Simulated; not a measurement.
**InP (F-43m): equation of state**

How stiff is InP (F-43m)? Energies and pressures are computed at volumes on both sides of the relaxed cell and fitted.

The COD entry's cell or inner coordinates are ideal or old and differ from later refinements, so a difference from it is no clean test against experiment.

Program: an electronic-structure code. Level of theory: DFT PBE, scalar-relativistic, plane waves, PAW. These are calculated values, not measurements.

2 further runs of the same task are left out: 2 that didn't finish. Runs told in other sessions of the task aren't counted.

**Experimental background.**

From a printed reference work, data compilation, for a bulk crystal of InP: bulk modulus 71 GPa.

The results are compared with them further down.

### 1 The starting structure

The structure is cubic, space group F-43m (No. 216). Conventional cell: a = 5.959 Å, b = 5.959 Å, c = 5.959 Å, α = 90.00°, β = 90.00°, γ = 90.00°. Around In (site symmetry -43m) lie 4 P at 2.58 Å. P (site symmetry -43m) is surrounded by 4 In at 2.58 Å.

Coordinates:

```cif
data_structure
_symmetry_space_group_name_H-M 'P 1'
_symmetry_Int_Tables_number 1
_cell_length_a 4.2139
_cell_length_b 4.2139
_cell_length_c 4.2139
_cell_angle_alpha 60.000
_cell_angle_beta 60.000
_cell_angle_gamma 60.000
_cell_volume 52.91
loop_
_atom_site_label
_atom_site_type_symbol
_atom_site_fract_x
_atom_site_fract_y
_atom_site_fract_z
_atom_site_occupancy
In1 In 0.00000 0.00000 0.00000 1
P1 P 0.75000 0.75000 0.75000 1
```

This cell comes from an earlier session at PBE: 26.455 Å³/atom at 0.00 GPa, on a 10×10×10 mesh.

Volume factors to run: 0.980, 1.020, 0.960, 1.040.

### 2 Scaling the volume by 0.980

The input, input.yaml:

```yaml
crystal:
  lattice:
    - [0.0, 2.9596742484, 2.9596742484]
    - [2.9596742484, 0.0, 2.9596742484]
    - [2.9596742484, 2.9596742484, 0.0]
  atoms:
    - { symbol: In, position: [0.0, 0.0, 0.0] }
    - { symbol: P, position: [0.75, 0.75, 0.75] }
basis:
  ecutwfc: 420
  ecutrho_ratio: 4
kpoints:
  mp_grid: { grid: [10, 10, 10] }
hamiltonian:
  xc: pbe
scf:
  occupations: { method: gaussian, width: 0.05 }
output:
  forces: true
  stress: true
  eigenvalues: true
```

The run is started by

```console
$ dft run input.yaml --threads 4 --pin off --max-ram 7168MiB --backend cpu --events-out ev --progress --plain --runs-dir out
```

Output (excerpt; [...] marks lines left out):

```text
Warning: RAYON_NUM_THREADS=4 ignored (pool sized by the plan → 4); use --threads N
[...]
Pseudopotentials: kind: paw
Pseudopotential: In, paw, valence charge 13, recommended cutoff 420 eV (normal), In.paw
Pseudopotential: P, paw, valence charge 5, recommended cutoff 420 eV (normal), P.paw
Functional definition: PBE
[...]
Crystal: 2 atoms, lattice volume = 51.852 Å³
Basis set: ecut = 420 eV, 965 PW (Γ), exchange–correlation on 60×60×60 points (8 copies of the dense FFT grid, shifted against one another)
Bands: 13, of which v1, the nominal top of the filled ones, is band 9 counted from 1 (8 counted from 0)
Symmetry: 24 space group operations
Space group: F-43m (ITA 216), of the structure as read, at distance tolerance 3.7e-5 Å
k-points: 47 of 1000 (time reversal used)
[...]
SCF iter   1: F=—  HF=-6354.006529 eV  |F-HF|=—  |Δ(HF+E_count)|=         —  Δρ=1.97e-3  dr2=4.43e-3  ethr=1.77e-3  ⟨swp⟩=6.4  Hψ=4091  notcnv=0
[...]
SCF iter   6: F=-6354.004242 eV  HF=-6354.004242 eV  |F-HF|=1.29e-8  |Δ(HF+E_count)|=   7.97e-7  Δρ=7.68e-6  dr2=2.48e-8  ethr=5.56e-10  ⟨swp⟩=5.1  Hψ=3498  notcnv=0
[...]
SCF converged after 6 iterations
Free energy (F): -6354.004242 eV
[...]
E sigma→0 (E₀):  -6354.004242 eV
Fermi energy:    6.902913 eV
[...]
--- Forces (eV/Å), atoms counted from 1 ---
  atom   1  In    -0.00000000     0.00000000    -0.00000000
  atom   2  P      0.00000000    -0.00000000    -0.00000000
[...]
--- Stress (GPa, compression-positive) ---
        1.262878      -0.000000      -0.000000
       -0.000000       1.262878       0.000000
        0.000000       0.000000       1.262878
  P = ⅓ Tr σ = 1.2629 GPa (12.629 kbar)
--- Band table (eV; the first three rows and the last of 47) ---
  k-point 0: bands = ["-7.5051", "-7.5051", "-7.5051", "-7.3672", "-7.3672", "-4.6935", "6.6237", "6.6237", "6.6237", "7.1772", "10.7134", "10.7134", "10.7134"]
[...]
```

Wall time 0.99 s (4 threads of AMD EPYC 7R43 (Zen 3), shared host); peak memory 0.41 GiB.

Read off: volume 25.926 Å³/atom, pressure 1.26 GPa, mesh gap 0.55 eV.

### 3 Volume × 1.020

Changes to input.yaml since step 2:

```diff
@@ -2,5 +2,5 @@
   lattice:
-    - [0.0, 2.9596742484, 2.9596742484]
-    - [2.9596742484, 0.0, 2.9596742484]
-    - [2.9596742484, 2.9596742484, 0.0]
+    - [0.0, 2.9994061606, 2.9994061606]
+    - [2.9994061606, 0.0, 2.9994061606]
+    - [2.9994061606, 2.9994061606, 0.0]
   atoms:
```

The run is started by

```console
$ dft run input.yaml --threads 4 --pin off --max-ram 7168MiB --backend cpu --events-out ev --progress --plain --runs-dir out
```

Output (excerpt; [...] marks lines left out):

```text
Warning: RAYON_NUM_THREADS=4 ignored (pool sized by the plan → 4); use --threads N
[...]
[... 4 set-up lines as earlier in the session ...]
[...]
Crystal: 2 atoms, lattice volume = 53.968 Å³
Basis set: ecut = 420 eV, 1067 PW (Γ), exchange–correlation on 60×60×60 points (8 copies of the dense FFT grid, shifted against one another)
Bands: 13, of which v1, the nominal top of the filled ones, is band 9 counted from 1 (8 counted from 0)
[... 1 set-up line as earlier in the session ...]
Space group: F-43m (ITA 216), of the structure as read, at distance tolerance 3.8e-5 Å
k-points: 47 of 1000 (time reversal used)
[...]
SCF iter   1: F=—  HF=-6354.006667 eV  |F-HF|=—  |Δ(HF+E_count)|=         —  Δρ=1.94e-3  dr2=4.63e-3  ethr=1.77e-3  ⟨swp⟩=6.4  Hψ=4058  notcnv=0
[...]
SCF iter   6: F=-6354.004572 eV  HF=-6354.004572 eV  |F-HF|=3.32e-9  |Δ(HF+E_count)|=   6.41e-7  Δρ=7.32e-6  dr2=2.28e-8  ethr=5.56e-10  ⟨swp⟩=5.0  Hψ=3441  notcnv=0
[...]
SCF converged after 6 iterations
Free energy (F): -6354.004572 eV
[...]
E sigma→0 (E₀):  -6354.004572 eV
Fermi energy:    6.314847 eV
[...]
--- Forces (eV/Å), atoms counted from 1 ---
  atom   1  In    -0.00000000     0.00000000    -0.00000000
  atom   2  P      0.00000000    -0.00000000     0.00000000
[...]
--- Stress (GPa, compression-positive) ---
       -1.122956      -0.000000      -0.000000
       -0.000000      -1.122956       0.000000
       -0.000000       0.000000      -1.122956
  P = ⅓ Tr σ = -1.1230 GPa (-11.230 kbar)
--- Band table (eV; the first three rows and the last of 47) ---
  k-point 0: bands = ["-7.9206", "-7.9206", "-7.9206", "-7.8003", "-7.8003", "-4.9189", "6.1435", "6.1435", "6.1435", "6.4783", "10.2269", "10.2269", "10.2269"]
[...]
```

Wall time 0.92 s (4 threads of AMD EPYC 7R43 (Zen 3), shared host); peak memory 0.42 GiB.

This gives: volume 26.984 Å³/atom, pressure -1.12 GPa, mesh gap 0.33 eV.

### 4 Scaling the volume by 0.960

Changes to input.yaml since step 3:

```diff
@@ -2,5 +2,5 @@
   lattice:
-    - [0.0, 2.9994061606, 2.9994061606]
-    - [2.9994061606, 0.0, 2.9994061606]
-    - [2.9994061606, 2.9994061606, 0.0]
+    - [0.0, 2.9394018707, 2.9394018707]
+    - [2.9394018707, 0.0, 2.9394018707]
+    - [2.9394018707, 2.9394018707, 0.0]
   atoms:
```

The run is started by

```console
$ dft run input.yaml --threads 4 --pin off --max-ram 7168MiB --backend cpu --events-out ev --progress --plain --runs-dir out
```

Output (excerpt; [...] marks lines left out):

```text
Warning: RAYON_NUM_THREADS=4 ignored (pool sized by the plan → 4); use --threads N
[...]
[... 4 set-up lines as earlier in the session ...]
[...]
Crystal: 2 atoms, lattice volume = 50.793 Å³
Basis set: ecut = 420 eV, 965 PW (Γ), exchange–correlation on 60×60×60 points (8 copies of the dense FFT grid, shifted against one another)
Bands: 13, of which v1, the nominal top of the filled ones, is band 9 counted from 1 (8 counted from 0)
[... 2 set-up lines as earlier in the session ...]
k-points: 47 of 1000 (time reversal used)
[...]
SCF iter   1: F=—  HF=-6353.993686 eV  |F-HF|=—  |Δ(HF+E_count)|=         —  Δρ=1.99e-3  dr2=4.33e-3  ethr=1.77e-3  ⟨swp⟩=6.4  Hψ=4092  notcnv=0
[...]
SCF iter   6: F=-6353.991324 eV  HF=-6353.991324 eV  |F-HF|=2.67e-8  |Δ(HF+E_count)|=   5.59e-7  Δρ=1.06e-5  dr2=4.95e-8  ethr=5.56e-10  ⟨swp⟩=5.1  Hψ=3409  notcnv=0
[...]
SCF converged after 6 iterations
Free energy (F): -6353.991324 eV
[...]
E sigma→0 (E₀):  -6353.991324 eV
Fermi energy:    7.215195 eV
[...]
--- Forces (eV/Å), atoms counted from 1 ---
  atom   1  In    -0.00000000     0.00000000     0.00000000
  atom   2  P      0.00000000    -0.00000000    -0.00000000
[...]
--- Stress (GPa, compression-positive) ---
        2.675927       0.000000      -0.000000
        0.000000       2.675927       0.000000
       -0.000000       0.000000       2.675927
  P = ⅓ Tr σ = 2.6759 GPa (26.759 kbar)
--- Band table (eV; the first three rows and the last of 47) ---
  k-point 0: bands = ["-7.2870", "-7.2870", "-7.2870", "-7.1393", "-7.1393", "-4.5746", "6.8801", "6.8801", "6.8801", "7.5462", "10.9706", "10.9706", "10.9706"]
[...]
```

Run time: 0.95 s. Hardware: 4 threads of AMD EPYC 7R43 (Zen 3), shared host; peak memory 0.41 GiB.

In short: volume 25.397 Å³/atom, pressure 2.68 GPa, mesh gap 0.67 eV.

### 5 At 1.040 of the relaxed volume

Changes to input.yaml since step 4:

```diff
@@ -2,5 +2,5 @@
   lattice:
-    - [0.0, 2.9394018707, 2.9394018707]
-    - [2.9394018707, 0.0, 2.9394018707]
-    - [2.9394018707, 2.9394018707, 0.0]
+    - [0.0, 3.0188833697, 3.0188833697]
+    - [3.0188833697, 0.0, 3.0188833697]
+    - [3.0188833697, 3.0188833697, 0.0]
   atoms:
@@ -21 +21,5 @@
   eigenvalues: true
+  write_density: true
+  write_potential: true
+  elf: true
+  volumetric_format: npy
```

The run is started by

```console
$ dft run input.yaml --threads 4 --pin off --max-ram 7168MiB --backend cpu --events-out ev --progress --plain --runs-dir out
```

Output (excerpt; [...] marks lines left out):

```text
Warning: RAYON_NUM_THREADS=4 ignored (pool sized by the plan → 4); use --threads N
[...]
[... 4 set-up lines as earlier in the session ...]
[...]
Crystal: 2 atoms, lattice volume = 55.026 Å³
Basis set: ecut = 420 eV, 1067 PW (Γ), exchange–correlation on 60×60×60 points (8 copies of the dense FFT grid, shifted against one another)
Bands: 13, of which v1, the nominal top of the filled ones, is band 9 counted from 1 (8 counted from 0)
[... 2 set-up lines as earlier in the session ...]
k-points: 47 of 1000 (time reversal used)
[...]
SCF iter   1: F=—  HF=-6353.995795 eV  |F-HF|=—  |Δ(HF+E_count)|=         —  Δρ=1.92e-3  dr2=4.69e-3  ethr=1.77e-3  ⟨swp⟩=6.3  Hψ=4051  notcnv=0
[...]
SCF iter   6: F=-6353.993782 eV  HF=-6353.993782 eV  |F-HF|=2.42e-9  |Δ(HF+E_count)|=   6.31e-7  Δρ=7.28e-6  dr2=2.35e-8  ethr=5.56e-10  ⟨swp⟩=10.2  Hψ=5303  notcnv=0
[...]
SCF converged after 6 iterations
Free energy (F): -6353.993782 eV
[...]
E sigma→0 (E₀):  -6353.993782 eV
Entropy (-TS):   -0.000001 eV (-0.000 meV/atom)
Fermi energy:    6.038421 eV
[...]
--- Forces (eV/Å), atoms counted from 1 ---
  atom   1  In    -0.00000000     0.00000000     0.00000000
  atom   2  P      0.00000000    -0.00000000     0.00000000
[...]
--- Stress (GPa, compression-positive) ---
       -2.125490       0.000000      -0.000000
       -0.000000      -2.125490       0.000000
       -0.000000       0.000000      -2.125490
  P = ⅓ Tr σ = -2.1255 GPa (-21.255 kbar)
--- Band table (eV; the first three rows and the last of 47) ---
  k-point 0: bands = ["-8.1187", "-8.1187", "-8.1187", "-8.0063", "-8.0063", "-5.0259", "5.9183", "5.9183", "5.9183", "6.1474", "9.9965", "9.9965", "9.9965"]
[...]
```

Run time: 1.3 s. Hardware: 4 threads of AMD EPYC 7R43 (Zen 3), shared host; peak memory 0.43 GiB.

In short: volume 27.513 Å³/atom, pressure -2.13 GPa, mesh gap 0.23 eV.

The maps below are laid out on this run's own conventional cell (a, b, c = 6.038, 6.038, 6.038 Å).

Density in a lattice plane of the grid's cell (edges 6.04 and 6.04 Å, at 0.000 of the third edge), which holds In.

Values in e/Å³, 12 rows by 12 columns:
```
 5.00  2.05  0.32  0.10  0.04  0.02  0.02  0.02  0.04  0.10  0.32  2.05
 0.49  0.32  0.17  0.11  0.07  0.04  0.04  0.04  0.07  0.11  0.17  0.32
 0.10  0.10  0.11  0.12  0.11  0.10  0.10  0.10  0.11  0.12  0.11  0.10
 0.04  0.04  0.07  0.11  0.17  0.32  0.49  0.32  0.17  0.11  0.07  0.04
 0.02  0.02  0.04  0.10  0.32  2.05  5.00  2.05  0.32  0.10  0.04  0.02
 0.01  0.02  0.04  0.10  0.49  5.00 13.08  5.00  0.49  0.10  0.04  0.02
 0.02  0.02  0.04  0.10  0.32  2.05  5.00  2.05  0.32  0.10  0.04  0.02
 0.04  0.04  0.07  0.11  0.17  0.32  0.49  0.32  0.17  0.11  0.07  0.04
 0.10  0.10  0.11  0.12  0.11  0.10  0.10  0.10  0.11  0.12  0.11  0.10
 0.49  0.32  0.17  0.11  0.07  0.04  0.04  0.04  0.07  0.11  0.17  0.32
 5.00  2.05  0.32  0.10  0.04  0.02  0.02  0.02  0.04  0.10  0.32  2.05
13.08  5.00  0.49  0.10  0.04  0.02  0.01  0.02  0.04  0.10  0.49  5.00
```
Columns run along the first of these edges and rows up along the second, over one cell in 12 and 12 even steps from the bottom left corner. Atoms in the plane (fractional): In at (0.00, 0.00), In at (0.50, 0.50).

ELF in the same plane.

Ten even steps from '0' (0.00) to '9' (0.49):
```
002544421000000012444520
234445542100000124554443
554467764311011346776445
444689987532223578998644
345689998654345689998654
223578998644444689987532
011346776445554467764311
000124554443234445542100
000012444520002544421000
000012344410001444321000
000012444520002544421000
000124554443234445542100
011346776445554467764311
223578998644444689987532
345689998654345689998654
444689987532223578998644
554467764311011346776445
234445542100000124554443
002544421000000012444520
001444321000000012344410
```
Columns run along the first of these edges and rows up along the second, over one cell in 24 and 20 even steps from the bottom left corner. Atoms in the plane (fractional): In at (0.00, 0.00), In at (0.50, 0.50).

Both are smooth fields of the valence electrons: close to the nuclei they are not physical.

Outside the cores ELF peaks at 0.90 on the P–In line, 0.9 Å from P; 0.90 in the shell around P, 0.8 Å from P.

ELF in the plane through atom 1 (In) and two of its nearest P neighbours, 7.2 Å on a side, that atom in the middle and its first bond to the right.

Ten even steps from '0' (0.00) to '9' (0.90):
```
2222235677776310000011222
2222368878888631000000111
0012379830278741000000000
0002379810048741000000000
0022279963688741000000000
3322357899998531001233321
2222234677643222235677764
1110001332222222468888887
0000001122200022489721588
0000000223100012489500177
0000000122200022489732688
2100000122222322478999997
5310000012222222246788753
8631000001111110012332222
8752000000000000001222200
7752000000000000001222000
8752000000000000001222100
9742000112211000000122222
5432113456654210000112222
```
Atoms in the plane (Å from the middle): P (2.6, 0.0), P (-0.9, 2.5), In (3.5, -2.5), In (0.0, 0.0), In (-3.5, 2.5).

### 6 The fit

Energies have the smearing extrapolated to zero and count from the lowest point.

| volume (Å³/atom) | energy (meV/atom) | pressure (GPa) | gap (eV) |
| --- | --- | --- | --- |
| 25.397 | 8.51 | 2.68 | 0.67 |
| 25.926 | 2.05 | 1.26 | 0.55 |
| 26.455 | 0.00 | 0.00 | 0.44 |
| 26.984 | 1.89 | -1.12 | 0.33 |
| 27.513 | 7.28 | -2.13 | 0.23 |

volume (Å³/atom), energy (meV/atom) and a bar:
```
    25.40        8.5 ##############################
    25.93        2.1 #######
    26.45        0.0 
    26.98        1.9 #######
    27.51        7.3 ##########################
```

### 7 Summary of results

| quantity | value |
| --- | --- |
| V0 | 26.456 Å³/atom |
| B0 | 59 GPa |
| B0′ | 4.7 |
| scatter of the fit | 0.001 meV/atom |

A third-order Birch–Murnaghan fit puts the minimum at 26.46 Å³/atom with a bulk modulus of 59 GPa. One per cent of compression takes about 0.59 GPa. Against the measured bulk modulus of InP, 71 GPa (a printed reference work, data compilation), the calculated 59 GPa is off by -16.2 %. The gap on the mesh shrinks from 0.67 to 0.23 eV as the cell expands over this range. These are values at 0 K without zero-point motion.

Spin-orbit coupling is left out, though the cell holds In; it can move the gap.
